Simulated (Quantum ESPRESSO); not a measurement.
## AlRh under changes of volume

One of the cells (13.196 Å³/atom); the others are scaled copies at fixed shape and fractional positions:

```
CELL_PARAMETERS angstrom
2.97732 0.00000 0.00000
0.00000 2.97732 0.00000
0.00000 0.00000 2.97732
ATOMIC_POSITIONS crystal
Rh 0.50000 0.50000 0.50000
Al 0.00000 0.00000 0.00000
```

The cell comes from a database or a generator and needn't be the stable form of this composition.

```yaml
Program: Quantum ESPRESSO 7.5
Functional: PBE
Potentials_or_basis: SSSP 1.3 efficiency PBE
Cutoff: 816 eV
Density_cutoff: 5987 eV
k_mesh: 9 × 9 × 9
Occupations: fermi-dirac, width 0.05 eV
Spin: no spin polarisation
```

```csv
volume (Å³/atom),energy over the lowest point (meV/atom),pressure (GPa)
12.404,62.91,19.6
12.668,34.76,13.9
12.932,?,?
13.196,4.16,4.3
13.460,0.00,0.2
13.724,2.27,-3.5
13.988,10.27,-6.8
```

What does the run at 12.932 Å³/atom give?

Energy over the lowest point 15.49 meV/atom; pressure 8.8 GPa.

Worked out: A Birch-Murnaghan fit of order 3 (a polynomial in V^(-2/3)) to the other rows has its minimum at 13.49 Å³/atom with B0 = V·E''(V) = 196 GPa and B' = 4.5. It gives 15.48 meV/atom at 12.932 Å³/atom, against the run's 15.49, and -dE/dV = 9.2 GPa, against 8.8.

Energies are extrapolated to zero smearing.

Time and hardware: 7 timed runs behind this (PBE single point; inputs of 2 atoms) took 11 to 12 s of wall time each (median 12 s), on one thread of Arm Neoverse V2. Launch command: `OMP_NUM_THREADS=1 pw.x -in pw.in > pw.out`. The hosts were shared, so the times are rough.
